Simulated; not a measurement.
# Cd6S6O: course of a relaxation

Level of theory: DFT PBE, scalar-relativistic, plane waves, PAW. Run with 420 eV cutoff, 2×2×2 k-mesh, Gaussian smearing of 0.02 eV, no spin polarisation.

What was changed: O interstitial, charge +0, atoms relaxed.

In a supercell of 13 atoms the defect feels its periodic images, and the cell reads as a metal on the mesh, so a level in the gap can't be told from a carrier in the bands.

Spin polarisation was left out.

Command:

```bash
dft run input.yaml --threads 4 --pin off --max-ram 8192MiB --backend cpu --events-out ev --progress --plain --runs-dir out
```

Input:

```yaml
crystal:
  lattice:
    - [0.0, 0.0, -6.8307328207]
    - [-6.2959774503, 3.6349842757, 0.0]
    - [6.2959774503, 3.6349842758, 0.0]
  atoms:
    - { symbol: Cd, position: [0.4997443213, 1.0, 0.3333333333] }
    - { symbol: Cd, position: [0.4997443213, 0.6666666667, 0.6666666667] }
    - { symbol: Cd, position: [0.4997443213, 0.3333333333, 0.0] }
    - { symbol: Cd, position: [0.9997443213, 0.3333333333, 0.3333333333] }
    - { symbol: Cd, position: [0.9997443213, 1.0, 0.6666666667] }
    - { symbol: Cd, position: [0.9997443213, 0.6666666667, 0.0] }
    - { symbol: S, position: [0.1232556787, 1.0, 0.3333333333] }
    - { symbol: S, position: [0.1232556787, 0.6666666667, 0.6666666667] }
    - { symbol: S, position: [0.1232556787, 0.3333333333, 0.0] }
    - { symbol: S, position: [0.6232556787, 0.3333333333, 0.3333333333] }
    - { symbol: S, position: [0.6232556787, 1.0, 0.6666666667] }
    - { symbol: S, position: [0.6232556787, 0.6666666667, 0.0] }
    - { symbol: O, position: [0.8111349741, -0.0104602083, 0.0060184084] }
basis:
  ecutwfc: 420
  xc_grid: 2
kpoints:
  mp_grid: { grid: [2, 2, 2], shift: [0.0, 0.0, 0.0] }
hamiltonian:
  xc: pbe
scf:
  occupations: { method: gaussian, width: 0.02 }
output:
  forces: true
  stress: false
  eigenvalues: true
  write_density: true
  write_potential: true
  elf: true
  volumetric_format: npy
relax:
  adjacent_minimum: "off"
  f_tol: 0.02
  max_steps: 60
```

F is the free energy.

Steps:

```tsv
step	F − F(1) (eV)	largest force component (eV/Å)
1	0.0000	0.382
2	-0.3832	0.713
3	-0.6994	0.998
4	-0.9755	0.676
5	-1.1177	0.376
6	-1.2170	0.211
7	-1.2409	0.028
8	-1.2418	0.008
```

Relaxed structure:

```cif
data_structure
_symmetry_space_group_name_H-M 'P 1'
_symmetry_Int_Tables_number 1
_cell_length_a 6.8307
_cell_length_b 7.2700
_cell_length_c 7.2700
_cell_angle_alpha 120.000
_cell_angle_beta 90.000
_cell_angle_gamma 90.000
_cell_volume 312.65
loop_
_atom_site_label
_atom_site_type_symbol
_atom_site_fract_x
_atom_site_fract_y
_atom_site_fract_z
_atom_site_occupancy
Cd1 Cd 0.48601 0.99923 0.33646 1
Cd2 Cd 0.48599 0.66322 0.66446 1
Cd3 Cd 0.48597 0.33522 0.00046 1
Cd4 Cd 0.98950 0.29341 0.29471 1
Cd5 Cd 0.98946 0.99917 0.70621 1
Cd6 Cd 0.98952 0.70493 0.00047 1
S1 S 0.11055 0.99918 0.37988 1
S2 S 0.11054 0.61977 0.62106 1
S3 S 0.11054 0.37857 0.00047 1
S4 S 0.60488 0.33049 0.33173 1
S5 S 0.60486 0.99922 0.66919 1
S6 S 0.60488 0.66795 0.00046 1
O1 O 0.97644 0.99917 0.00045 1
```

The structure is trigonal, space group P31m (No. 157). Conventional cell: a = 7.270 Å, b = 7.270 Å, c = 6.831 Å, α = 90.00°, β = 90.00°, γ = 120.00°. Cd (site symmetry m) has 4 S at 2.55 to 2.58 Å as nearest neighbours. Around Cd (site symmetry m) lie 1 O at 2.14 Å. S (site symmetry m) has 4 Cd at 2.51 to 2.64 Å as nearest neighbours. Around S (site symmetry m) lie 4 Cd at 2.55 to 2.64 Å. O (site symmetry 3m) is surrounded by 3 Cd at 2.14 Å.

The run converged. The run took 80 s on 4 threads of AMD EPYC (Zen 3), on a shared host, peak memory 1 GiB.